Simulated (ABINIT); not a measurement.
# Nb (Fm-3m) in ABINIT: a series of runs

The runs below take Nb through equation of state, with LDA, PBEsol, r2SCAN.

Everything below comes from runs of ABINIT 10.8.3 (patched build). Logs are shortened: lines on timing, memory, paths and dates and some standing lists are left out, and cuts for length are marked. The log counts tension as positive stress, the text compression.

### Step 1. The crystal as given

Symmetry: Fm-3m, No. 225, cubic system. The conventional cell has a = 4.230 Å, b = 4.230 Å, c = 4.230 Å, α = 90.00°, β = 90.00°, γ = 90.00°. Nb (site symmetry m-3m) has 12 Nb at 2.99 Å as nearest neighbours.

This isn't the form of Nb at room conditions, which is bcc.

### Step 2. Equation of state, LDA

The input, run.abi:

```
# Datasets: one volume each
ndtset 7
getwfk -1
scalecart1 3*0.9795861087
scalecart2 3*0.9864848297
scalecart3 3*0.9932883884
scalecart4 3*1.0000000000
scalecart5 3*1.0066227096
scalecart6 3*1.0131594038
scalecart7 3*1.0196128224

# Pseudopotentials
pp_dirpath "./"
pseudos "Nb.LDA_PW-JTH.xml"

# Structure
acell 3*1.0 Angstrom
rprim
     0.0000000000     2.1150000000     2.1150000000
     2.1150000000     0.0000000000     2.1150000000
     2.1150000000     2.1150000000     0.0000000000
ntypat 1
znucl 41
natom 1
typat 1
xred
     0.0000000000     0.0000000000     0.0000000000

# Plane-wave basis
ecut 435.382180 eV
pawecutdg 32.0

# k points
kptopt 1
ngkpt 11 11 11
nshiftk 1
shiftk 0.0 0.0 0.0

# Exchange and correlation
ixc 7

# Bands and occupations
nband 11
occopt 3
tsmear 0.00183747

# SCF cycle
nstep 100
tolvrs 1.0e-9

# Output
iomode 3
prtwf 1
prtden 0
prteig 0
prtebands 0
enunit 1
```

Potentials or basis: JTH PAW LDA v2.0.

The run is started by

```console
$ abinit run.abi > log 2>&1
```

run.abo:

```text
.Version 10.8.3 of ABINIT
 DATASET    1 : space group Fm -3 m (#225); Bravais cF (face-center cubic)
================================================================================
 Values of the parameters that define the memory need for DATASET  1.
     intxc =       0    ionmov =       0      iscf =      17    lmnmax =      18
     lnmax =       6     mgfft =      20  mpssoang =       3    mqgrid =    3001
     natom =       1  nloc_mem =       2    nspden =       1   nspinor =       1
    nsppol =       1      nsym =      48    n1xccc =       1    ntypat =       1
    occopt =       3   xclevel =       1
       mpw =         376          nfft =        8000          nkpt =          56
 PAW method is used; the additional fine FFT grid is defined by:
   mgfftf=        30    nfftf =     27000
================================================================================
================================================================================
[... 71 lines left out ...]
 DATASET    7 : space group Fm -3 m (#225); Bravais cF (face-center cubic)
================================================================================
 Values of the parameters that define the memory need for DATASET  7.
     intxc =       0    ionmov =       0      iscf =      17    lmnmax =      18
     lnmax =       6     mgfft =      24  mpssoang =       3    mqgrid =    3001
     natom =       1  nloc_mem =       2    nspden =       1   nspinor =       1
    nsppol =       1      nsym =      48    n1xccc =       1    ntypat =       1
    occopt =       3   xclevel =       1
       mpw =         428          nfft =       13824          nkpt =          56
 PAW method is used; the additional fine FFT grid is defined by:
   mgfftf=        30    nfftf =     27000
================================================================================
================================================================================

--------------------------------------------------------------------------------
------------- Echo of variables that govern the present computation ------------
--------------------------------------------------------------------------------
 -outvars: echo values of preprocessed input variables --------
            acell      1.8897261259E+00  1.8897261259E+00  1.8897261259E+00 Bohr
              amu      9.29063800E+01
             ecut      1.60000000E+01 Hartree
           enunit           1
           getwfk          -1
                       outvar_i_n : Printing only first  50 k-points.
              ixc           7
           jdtset        1    2    3    4    5    6    7
                       outvar_i_n : Printing only first  50 k-points.
         kptrlatt       11    0    0      0   11    0      0    0   11
          kptrlen1     6.09059245E+01
          kptrlen2     6.13348536E+01
          kptrlen3     6.17578660E+01
          kptrlen4     6.21751615E+01
          kptrlen5     6.25869295E+01
          kptrlen6     6.29933496E+01
[... 44 lines left out ...]
           tolvrs      1.00000000E-09
           tsmear      1.83747000E-03 Hartree
            typat      1
           useylm           1
                       outvars : Printing only first  50 k-points.
            znucl       41.00000

================================================================================

 chkinp: Checking input parameters for consistency, jdtset=   1.

 chkinp: Checking input parameters for consistency, jdtset=   2.
[... 40 lines left out ...]
 getcut: wavevector=  0.0000  0.0000  0.0000  ngfft=  30  30  30
         ecut(hartree)=     32.000   => boxcut(ratio)=   2.13008

--- Pseudopotential description ------------------------------------------------
- pspini: atom type   1  psp file is ./Nb.LDA_PW-JTH.xml
 Pseudopotential format is: paw10
 basis_size (lnmax)=  6 (lmn_size= 18), orbitals=   0   0   1   1   2   2
 Spheres core radius: rc_sph= 2.22094190
 Shapefunction is BESSEL type: shapef(r,l)=aa(1,l)*jl(q(1,l)*r)+aa(2,l)*jl(q(2,l)*r)
 Radius for shape functions =  1.90969629
 Compensation charge density is not taken into account in XC energy/potential

   2.00986716E+02                                ecore*ucvol(ha*bohr**3)
--------------------------------------------------------------------------------

================================================================================

--- !BeginCycle
iteration_state: {dtset: 1, }
solver: {iscf: 17, nstep: 100, nline: 4, wfoptalg: 10, }
tolerances: {tolvrs: 1.00E-09, }
...
[... 1179 lines left out ...]
-Cartesian components of stress tensor (GPa)         [Pressure= -1.8802E+01 GPa]
- sigma(1 1)=  1.88019383E+01  sigma(3 2)=  0.00000000E+00
- sigma(2 2)=  1.88019383E+01  sigma(3 1)=  0.00000000E+00
- sigma(3 3)=  1.88019383E+01  sigma(2 1)=  0.00000000E+00

== END DATASET(S) ==============================================================
================================================================================

 -outvars: echo values of variables after computation  --------
            acell      1.8897261259E+00  1.8897261259E+00  1.8897261259E+00 Bohr
           etotal1    -5.7710646626E+01
           etotal2    -5.7710388329E+01
           etotal3    -5.7709830488E+01
           etotal4    -5.7708992503E+01
           etotal5    -5.7707912311E+01
           etotal6    -5.7706605744E+01
           etotal7    -5.7705102305E+01
            fcart1    -0.0000000000E+00 -0.0000000000E+00 -0.0000000000E+00
            fcart2    -0.0000000000E+00 -0.0000000000E+00 -0.0000000000E+00
            fcart3    -0.0000000000E+00 -0.0000000000E+00 -0.0000000000E+00
            fcart4    -0.0000000000E+00 -0.0000000000E+00 -0.0000000000E+00
            fcart5    -0.0000000000E+00 -0.0000000000E+00 -0.0000000000E+00
            fcart6    -0.0000000000E+00 -0.0000000000E+00 -0.0000000000E+00
            fcart7    -0.0000000000E+00 -0.0000000000E+00 -0.0000000000E+00
            rprim1     0.0000000000E+00  2.0718246199E+00  2.0718246199E+00
                       2.0718246199E+00  0.0000000000E+00  2.0718246199E+00
                       2.0718246199E+00  2.0718246199E+00  0.0000000000E+00
[... 17 lines left out ...]
                       2.1564811194E+00  2.1564811194E+00  0.0000000000E+00
           strten1     5.2866165774E-05  5.2866165774E-05  5.2866165774E-05
                       0.0000000000E+00  0.0000000000E+00  0.0000000000E+00
           strten2     1.7760304928E-04  1.7760304928E-04  1.7760304928E-04
                       0.0000000000E+00  0.0000000000E+00  0.0000000000E+00
           strten3     2.9006429055E-04  2.9006429055E-04  2.9006429055E-04
                       0.0000000000E+00  0.0000000000E+00  0.0000000000E+00
           strten4     3.9208285926E-04  3.9208285926E-04  3.9208285926E-04
                       0.0000000000E+00  0.0000000000E+00  0.0000000000E+00
           strten5     4.8330885203E-04  4.8330885203E-04  4.8330885203E-04
                       0.0000000000E+00  0.0000000000E+00  0.0000000000E+00
           strten6     5.6560469408E-04  5.6560469408E-04  5.6560469408E-04
                       0.0000000000E+00  0.0000000000E+00  0.0000000000E+00
           strten7     6.3906489512E-04  6.3906489512E-04  6.3906489512E-04
                       0.0000000000E+00  0.0000000000E+00  0.0000000000E+00
 Calculation completed.
```

Wall time 33 s (1 thread of Arm Neoverse V2, shared host); peak memory 0.11 GiB.

Results:

```yaml
Equilibrium_volume: "17.68 Å³/atom (rough: see the caveat)"
Bulk_modulus: 187 GPa (rough)
```

Energy against volume, from the lowest point:
```csv
volume (Å³/atom),energy (meV/atom)
17.786,0.00
18.165,7.03
18.543,22.21
18.922,45.01
19.300,74.40
19.679,109.96
20.057,150.87
```

Caveat: pressures at fixed basis lie under the slope of the energies; the minimum lies near or beyond the end of the volumes run.

### Step 3. Equation of state, PBEsol

run.abi, as its differences from that of step 2:

```diff
@@ -13,3 +13,3 @@
 pp_dirpath "./"
-pseudos "Nb.LDA_PW-JTH.xml"
+pseudos "Nb.GGA_PBE-JTH.xml"
 
@@ -31,2 +31,3 @@
 pawecutdg 32.0
+pawxcdev 0
 
@@ -39,3 +40,3 @@
 # Exchange and correlation
-ixc 7
+ixc -116133
```

Potentials or basis: JTH PAW PBE v2.0.

The run is started by

```console
$ abinit run.abi > log 2>&1
```

run.abo:

```text
.Version 10.8.3 of ABINIT
 DATASET    1 : space group Fm -3 m (#225); Bravais cF (face-center cubic)
================================================================================
 Values of the parameters that define the memory need for DATASET  1.
     intxc =       0    ionmov =       0      iscf =      17    lmnmax =      18
     lnmax =       6     mgfft =      20  mpssoang =       3    mqgrid =    3001
     natom =       1  nloc_mem =       2    nspden =       1   nspinor =       1
    nsppol =       1      nsym =      48    n1xccc =       1    ntypat =       1
    occopt =       3   xclevel =       2
       mpw =         376          nfft =        8000          nkpt =          56
 PAW method is used; the additional fine FFT grid is defined by:
   mgfftf=        30    nfftf =     27000
================================================================================
================================================================================
[... 71 lines left out ...]
 DATASET    7 : space group Fm -3 m (#225); Bravais cF (face-center cubic)
================================================================================
 Values of the parameters that define the memory need for DATASET  7.
     intxc =       0    ionmov =       0      iscf =      17    lmnmax =      18
     lnmax =       6     mgfft =      24  mpssoang =       3    mqgrid =    3001
     natom =       1  nloc_mem =       2    nspden =       1   nspinor =       1
    nsppol =       1      nsym =      48    n1xccc =       1    ntypat =       1
    occopt =       3   xclevel =       2
       mpw =         428          nfft =       13824          nkpt =          56
 PAW method is used; the additional fine FFT grid is defined by:
   mgfftf=        30    nfftf =     27000
================================================================================
================================================================================

--------------------------------------------------------------------------------
------------- Echo of variables that govern the present computation ------------
--------------------------------------------------------------------------------
 -outvars: echo values of preprocessed input variables --------
            acell      1.8897261259E+00  1.8897261259E+00  1.8897261259E+00 Bohr
              amu      9.29063800E+01
             ecut      1.60000000E+01 Hartree
           enunit           1
           getwfk          -1
                       outvar_i_n : Printing only first  50 k-points.
[... 113 lines left out ...]
 Compensation charge density is not taken into account in XC energy/potential

   2.03574856E+02                                ecore*ucvol(ha*bohr**3)
--------------------------------------------------------------------------------

================================================================================

--- !BeginCycle
iteration_state: {dtset: 1, }
solver: {iscf: 17, nstep: 100, nline: 4, wfoptalg: 10, }
tolerances: {tolvrs: 1.00E-09, }
...
[... 1161 lines left out ...]
-Cartesian components of stress tensor (GPa)         [Pressure= -1.5418E+01 GPa]
- sigma(1 1)=  1.54175897E+01  sigma(3 2)=  0.00000000E+00
- sigma(2 2)=  1.54175897E+01  sigma(3 1)=  0.00000000E+00
- sigma(3 3)=  1.54175897E+01  sigma(2 1)=  0.00000000E+00

== END DATASET(S) ==============================================================
================================================================================

 -outvars: echo values of variables after computation  --------
            acell      1.8897261259E+00  1.8897261259E+00  1.8897261259E+00 Bohr
           etotal1    -5.7513992411E+01
           etotal2    -5.7514082588E+01
           etotal3    -5.7513861238E+01
           etotal4    -5.7513348708E+01
           etotal5    -5.7512584345E+01
           etotal6    -5.7511584476E+01
           etotal7    -5.7510379266E+01
            fcart1    -0.0000000000E+00 -0.0000000000E+00 -0.0000000000E+00
            fcart2    -0.0000000000E+00 -0.0000000000E+00 -0.0000000000E+00
            fcart3    -0.0000000000E+00 -0.0000000000E+00 -0.0000000000E+00
            fcart4    -0.0000000000E+00 -0.0000000000E+00 -0.0000000000E+00
            fcart5    -0.0000000000E+00 -0.0000000000E+00 -0.0000000000E+00
            fcart6    -0.0000000000E+00 -0.0000000000E+00 -0.0000000000E+00
            fcart7    -0.0000000000E+00 -0.0000000000E+00 -0.0000000000E+00
            rprim1     0.0000000000E+00  2.0718246199E+00  2.0718246199E+00
                       2.0718246199E+00  0.0000000000E+00  2.0718246199E+00
                       2.0718246199E+00  2.0718246199E+00  0.0000000000E+00
[... 17 lines left out ...]
                       2.1564811194E+00  2.1564811194E+00  0.0000000000E+00
           strten1    -8.5744551838E-05 -8.5744551838E-05 -8.5744551838E-05
                       0.0000000000E+00  0.0000000000E+00  0.0000000000E+00
           strten2     4.3839208033E-05  4.3839208033E-05  4.3839208033E-05
                       0.0000000000E+00  0.0000000000E+00  0.0000000000E+00
           strten3     1.6076785689E-04  1.6076785689E-04  1.6076785689E-04
                       0.0000000000E+00  0.0000000000E+00  0.0000000000E+00
           strten4     2.6682077002E-04  2.6682077002E-04  2.6682077002E-04
                       0.0000000000E+00  0.0000000000E+00  0.0000000000E+00
           strten5     3.6165889971E-04  3.6165889971E-04  3.6165889971E-04
                       0.0000000000E+00  0.0000000000E+00  0.0000000000E+00
           strten6     4.4730475178E-04  4.4730475178E-04  4.4730475178E-04
                       0.0000000000E+00  0.0000000000E+00  0.0000000000E+00
           strten7     5.2403322372E-04  5.2403322372E-04  5.2403322372E-04
                       0.0000000000E+00  0.0000000000E+00  0.0000000000E+00
 Calculation completed.
```

Wall time 49 s (1 thread of Arm Neoverse V2, shared host); peak memory 0.12 GiB.

Results:

```yaml
Equilibrium_volume: 18.08 Å³/atom
Bulk_modulus: 178 GPa
Pressure_derivative_of_the_bulk_modulus: 4.0
```

Energy against volume, from the lowest point:
```csv
volume (Å³/atom),energy (meV/atom)
17.786,2.45
18.165,0.00
18.543,6.02
18.922,19.97
19.300,40.77
19.679,67.98
20.057,100.77
```

Caveat: pressures at fixed basis lie under the slope of the energies; the PAW data sets were made with another functional, which shifts forces and pressure a little.

(Part 1 of 2 ends here.)
